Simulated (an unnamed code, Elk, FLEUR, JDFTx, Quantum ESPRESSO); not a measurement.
**One calculation of TePb, 5 ways**

```
Pb Te
1.0
     0.00000    3.23100    3.23100
     3.23100    0.00000    3.23100
     3.23100    3.23100    0.00000
Pb Te
1 1
Direct
  0.00000 0.00000 0.00000
  0.50000 0.50000 0.50000
```

Alike in all runs: task equation of state; functional PBEsol; k mesh 7 × 7 × 7; occupations fermi-dirac, width 0.05 eV; no spin polarisation; no spin-orbit coupling.

| program and potentials | plane-wave cutoff (eV) | notes | equilibrium volume (Å³/atom) | bulk modulus (GPa) |
| --- | --- | --- | --- | --- |
| Elk, all-electron APW+lo, large basis | - | - | 33.45 | 44.7 |
| JDFTx, PseudoDojo-SR-PBEsol-0.4.1-standard with smoothed tails | 1088 | - | 33.45 | 44.9 |
| unnamed code, all-electron LAPW, scalar-relativistic | - | - | 33.42 | 44.8 |
| FLEUR, all-electron, FLAPW | - | - | 33.44 | 44.8 |
| Quantum ESPRESSO, PseudoDojo 0.4.1 SR PBEsol standard | 1088 | - | 33.44 | 44.9 |

The equilibrium volume spans 33.42 (unnamed code, all-electron LAPW, scalar-relativistic) to 33.45 Å³/atom (Elk, all-electron APW+lo, large basis), with all-electron results at 33.42 to 33.45. The bulk modulus spans 44.7 (Elk, all-electron APW+lo, large basis) to 44.9 GPa (Quantum ESPRESSO, PseudoDojo 0.4.1 SR PBEsol standard), with all-electron results at 44.7 to 44.8.

Differences between rows come from potentials, basis sets and numerical settings, since the functional is the same but for its coding. Runs on potential files found faulty are left out.

Wall time of the runs with 2 atoms in the input, where recorded: PBEsol equation of state in the unnamed code, 53 s on one thread of Arm Neoverse V1. The hosts were shared with other jobs. The unnamed code was a development build. The version of Quantum ESPRESSO was 7.5.
